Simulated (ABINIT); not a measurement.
# Si (I4_1/amd) in ABINIT: a series of runs

The runs below take Si through single point, with LDA.

All numbers are computed with ABINIT 10.8.3 (patched build); they aren't measurements. Logs are shortened: lines on timing, memory, paths and dates and some standing lists are left out, and cuts for length are marked. The log counts tension as positive stress, the text compression.

**1. The structure**

The structure is tetragonal, space group I4_1/amd (No. 141). Conventional cell: a = 4.743 Å, b = 4.743 Å, c = 2.659 Å, α = 90.00°, β = 90.00°, γ = 90.00°. Si (site symmetry -4m2) is surrounded by 6 Si at 2.46 to 2.66 Å.

This isn't the form of Si at room conditions, which is diamond.

**2. Single point, LDA**

File run.abi:

```
pp_dirpath "./"
pseudos "Si.upf"

acell 3*1.0 Angstrom
rprim
    -2.3713723045     2.3713723045     1.3292653899
     2.3713723045    -2.3713723045     1.3292653899
     2.3713723045     2.3713723045    -1.3292653899
ntypat 1
znucl 14
natom 2
typat 1 1
xred
     0.5000000000     0.5000000000     0.0000000000
     0.2500000000     0.7500000000     0.5000000000

ecut 14.0

kptopt 1
ngkpt 8 8 8
nshiftk 1
shiftk 0.0 0.0 0.0

ixc 7

nband 8
occopt 3
tsmear 0.05 eV

nstep 100
tolvrs 1.0e-10

iomode 3
prtwf 0
prtden 0
prteig 0
prtebands 0
enunit 2
```

Potentials or basis: PseudoDojo NC SR LDA v0.4.1 standard.

Run with:

```bash
$ abinit run.abi > log 2>&1
```

run.abo:

```text
.Version 10.8.3 of ABINIT
 Symmetries : space group I4_1/a m d (#141); Bravais tI (body-center tetrag.)
================================================================================
 Values of the parameters that define the memory need of the present run
     intxc =       0    ionmov =       0      iscf =       7    lmnmax =       6
     lnmax =       6     mgfft =      24  mpssoang =       3    mqgrid =    3001
     natom =       2  nloc_mem =       1    nspden =       1   nspinor =       1
    nsppol =       1      nsym =      16    n1xccc =    2501    ntypat =       1
    occopt =       3   xclevel =       1
       mpw =         516          nfft =       13824          nkpt =          59
================================================================================
================================================================================

--------------------------------------------------------------------------------
------------- Echo of variables that govern the present computation ------------
--------------------------------------------------------------------------------
 -outvars: echo values of preprocessed input variables --------
            acell      1.8897261259E+00  1.8897261259E+00  1.8897261259E+00 Bohr
              amu      2.80855000E+01
             ecut      1.40000000E+01 Hartree
           enunit           2
                       outvar_i_n : Printing only first  50 k-points.
              ixc           7
                       outvar_i_n : Printing only first  50 k-points.
         kptrlatt        8    0    0      0    8    0      0    0    8
          kptrlen      4.01911606E+01
            natom           2
            nband           8
            ngfft          24      24      24
             nkpt          59
            nstep         100
             nsym          16
           ntypat           1
                       prtocc : prtvol=0, do not print more k-points.
           occopt           3
           prtden           0
        prtebands           0
           prteig           0
            prtwf           0
            rprim     -2.3713723045E+00  2.3713723045E+00  1.3292653899E+00
                       2.3713723045E+00 -2.3713723045E+00  1.3292653899E+00
                       2.3713723045E+00  2.3713723045E+00 -1.3292653899E+00
          spgroup         141
           tolvrs      1.00000000E-10
           tsmear      1.83746611E-03 Hartree
            typat      1  1
                       outvars : Printing only first  50 k-points.
           xangst      4.7677175149E-17 -8.8694727313E-18  1.3292653899E+00
                       2.3713723045E+00  1.0336428268E-16  6.6463269495E-01
            xcart      9.0096803489E-17 -1.6760874343E-17  2.5119475356E+00
                       4.4812441981E+00  1.9533018547E-16  1.2559737678E+00
             xred      5.0000000000E-01  5.0000000000E-01  8.1825410426E-18
                       2.5000000000E-01  7.5000000000E-01  5.0000000000E-01
            znucl       14.00000

================================================================================

 chkinp: Checking input parameters for consistency.

[... 90 lines left out ...]

 ----iterations are completed or convergence reached----

 Mean square residual over all n,k,spin=   14.521E-07; max=  23.648E-05
 reduced coordinates (array xred) for    2 atoms
       0.500000000000      0.500000000000      0.000000000000
       0.250000000000      0.750000000000      0.500000000000
 rms dE/dt=  0.0000E+00; max dE/dt=  0.0000E+00; dE/dt below (all hartree)
    1       0.000000000000      0.000000000000      0.000000000000
    2       0.000000000000      0.000000000000      0.000000000000

 cartesian coordinates (angstrom) at end:
    1      0.00000000000000    -0.00000000000000     1.32926538990000
    2      2.37137230450000     0.00000000000000     0.66463269495000

 cartesian forces (hartree/bohr) at end:
    1     -0.00000000000000    -0.00000000000000    -0.00000000000000
    2     -0.00000000000000    -0.00000000000000    -0.00000000000000
 frms,max,avg= 0.0000000E+00 0.0000000E+00   0.000E+00  0.000E+00  0.000E+00 h/b

 cartesian forces (eV/Angstrom) at end:
    1     -0.00000000000000    -0.00000000000000    -0.00000000000000
    2     -0.00000000000000    -0.00000000000000    -0.00000000000000
 frms,max,avg= 0.0000000E+00 0.0000000E+00   0.000E+00  0.000E+00  0.000E+00 e/A
 length scales=  1.889726125908  1.889726125908  1.889726125908 bohr
              =  1.000000000000  1.000000000000  1.000000000000 angstroms
 Fermi (or HOMO) energy (hartree) =   0.29285   Average Vxc (hartree)=  -0.39902
 Eigenvalues (hartree) for nkpt=  59  k points:
 kpt#   1, nband=  8, wtk=  0.00195, kpt=  0.0000  0.0000  0.0000 (reduced coord)
  -0.21811    0.20220    0.20220    0.22533    0.35053    0.56736    0.62159    0.62306
      occupation numbers for kpt#   1
   2.00000    2.00000    2.00000    2.00000    0.00000    0.00000    0.00000    0.00000
 prteigrs : prtvol=0 or 1, do not print more k-points.

 Fermi (or HOMO) energy (eV) =   7.96873   Average Vxc (eV)= -10.85800
 Eigenvalues (   eV  ) for nkpt=  59  k points:
 kpt#   1, nband=  8, wtk=  0.00195, kpt=  0.0000  0.0000  0.0000 (reduced coord)
  -5.93508    5.50228    5.50228    6.13149    9.53852   15.43861   16.91443   16.95421
 prteigrs : prtvol=0 or 1, do not print more k-points.

--- !EnergyTerms
iteration_state     : {dtset: 1, }
comment             : Components of total free energy in Hartree
kinetic             :  3.15846498392083E+00
hartree             :  8.90299709192256E-02
xc                  : -3.15149631436311E+00
Ewald energy        : -9.82209176883179E+00
psp_core            :  5.28908585021445E-01
local_psp           : -6.05116283747752E-01
non_local_psp       :  1.29322579701949E+00
internal            : -8.50907503006166E+00
'-kT*entropy'       : -3.41492097808796E-04
total_energy        : -8.50941652215946E+00
total_energy_eV     : -2.31553019712414E+02
band_energy         :  7.18159841213732E-01
...

 Cartesian components of stress tensor (hartree/bohr^3)
  sigma(1 1)=  4.95747456E-05  sigma(3 2)=  0.00000000E+00
  sigma(2 2)=  4.95747456E-05  sigma(3 1)=  0.00000000E+00
  sigma(3 3)=  2.15388396E-06  sigma(2 1)=  0.00000000E+00

-Cartesian components of stress tensor (GPa)         [Pressure= -9.9348E-01 GPa]
- sigma(1 1)=  1.45853937E+00  sigma(3 2)=  0.00000000E+00
- sigma(2 2)=  1.45853937E+00  sigma(3 1)=  0.00000000E+00
- sigma(3 3)=  6.33694538E-02  sigma(2 1)=  0.00000000E+00

== END DATASET(S) ==============================================================
================================================================================

 -outvars: echo values of variables after computation  --------
            acell      1.8897261259E+00  1.8897261259E+00  1.8897261259E+00 Bohr
           etotal     -8.5094165222E+00
            fcart     -0.0000000000E+00 -0.0000000000E+00 -0.0000000000E+00
                      -0.0000000000E+00 -0.0000000000E+00 -0.0000000000E+00
            rprim     -2.3713723045E+00  2.3713723045E+00  1.3292653899E+00
                       2.3713723045E+00 -2.3713723045E+00  1.3292653899E+00
                       2.3713723045E+00  2.3713723045E+00 -1.3292653899E+00
           strten      4.9574745571E-05  4.9574745571E-05  2.1538839553E-06
                       0.0000000000E+00  0.0000000000E+00  0.0000000000E+00
           xangst      4.7677175149E-17 -8.8694727313E-18  1.3292653899E+00
                       2.3713723045E+00  1.0336428268E-16  6.6463269495E-01
             xred      5.0000000000E-01  5.0000000000E-01  8.1825410426E-18
                       2.5000000000E-01  7.5000000000E-01  5.0000000000E-01
 Calculation completed.
```

Wall time 4.5 s (1 thread of Arm Neoverse V2, shared host); peak memory 0.06 GiB.

Results:

```
Free energy                                           : -231.5530 eV
Pressure                                              : -1.0 GPa
Band gap on the k mesh                                : none (metal or under the smearing width)
Valence electrons inside the program's atomic spheres : Si 1.75 (radii [1.0584] Å)
```

Levels at points of the mesh, in eV from the Fermi level:
| k point | band 1 | band 2 | band 3 | band 4 | band 5 | band 6 | band 7 | band 8 |
| --- | --- | --- | --- | --- | --- | --- | --- | --- |
| (0.00, 0.00, 0.00) | -13.90 | -2.47 | -2.47 | -1.84 | 1.57 | 7.47 | 8.95 | 8.99 |
| (0.50, 0.00, 0.00) | -7.79 | -6.91 | -2.13 | -1.86 | -1.57 | 1.05 | 4.50 | 5.49 |
| (0.50, 0.50, 0.00) | -10.75 | -10.75 | 0.38 | 0.38 | 2.70 | 2.70 | 8.01 | 8.01 |
| (0.50, 0.50, 0.50) | -8.29 | -8.29 | -6.86 | -6.86 | 5.45 | 5.45 | 13.07 | 13.08 |

**3. Single point, LDA**

File run.abi:

```
# Pseudopotentials
pp_dirpath "./"
pseudos "Si.hgh"

# Structure
acell 3.6074588965 3.6074588965 3.6074588965 Angstrom
rprim
    -0.6573525500     0.6573525500     0.3684769329
     0.6573525500    -0.6573525500     0.3684769329
     0.6573525500     0.6573525500    -0.3684769329
ntypat 1
znucl 14
natom 2
typat 1 1
xcart
     0.0000000000     0.0000000000     2.5119475339
     4.4812441950     0.0000000000     1.2559737669

# Plane-wave basis
ecut 380.959407 eV

# k points
kptopt 1
ngkpt 8 8 8
nshiftk 1
shiftk 0.0 0.0 0.0

# Exchange and correlation
ixc 7

# Bands and occupations
nband 8
occopt 3
tsmear 0.05 eV

# SCF cycle
nstep 100
tolvrs 1.0e-10

# Output
iomode 3
prtwf 0
prtden 0
prteig 0
prtebands 0
enunit 2
```

Potentials or basis: HGH LDA.

Run with:

```bash
$ abinit run.abi > log 2>&1
```

It took 4.5 s on 1 thread of Arm Neoverse V1, shared host; peak memory 0.06 GiB.

It converged, with:

| Item | Value |
| --- | --- |
| Free energy | -215.4508 eV |
| Pressure | -2.0 GPa |
| Band gap on the k mesh | none (metal or under the smearing width) |
| Valence electrons inside the program's atomic spheres | Si 1.75 (radii [1.0584] Å) |

Stress tensor (GPa, compression positive):
```
-2.56  0.00  0.00
 0.00 -2.56  0.00
 0.00  0.00 -0.89
```

Levels at points of the mesh, in eV from the Fermi level:
```csv
k point,band 1,band 2,band 3,band 4,band 5,band 6,band 7,band 8
"(0.00, 0.00, 0.00)",-13.92,-2.48,-2.48,-1.84,1.60,7.48,8.91,8.94
"(0.50, 0.00, 0.00)",-7.80,-6.92,-2.14,-1.87,-1.57,1.07,4.49,5.49
"(0.50, 0.50, 0.00)",-10.76,-10.76,0.38,0.38,2.70,2.70,7.98,7.98
"(0.50, 0.50, 0.50)",-8.29,-8.29,-6.88,-6.88,5.46,5.46,12.95,12.95
```

Caveat: HGH potentials are hard and often keep d shells in the core, so these values are rough.
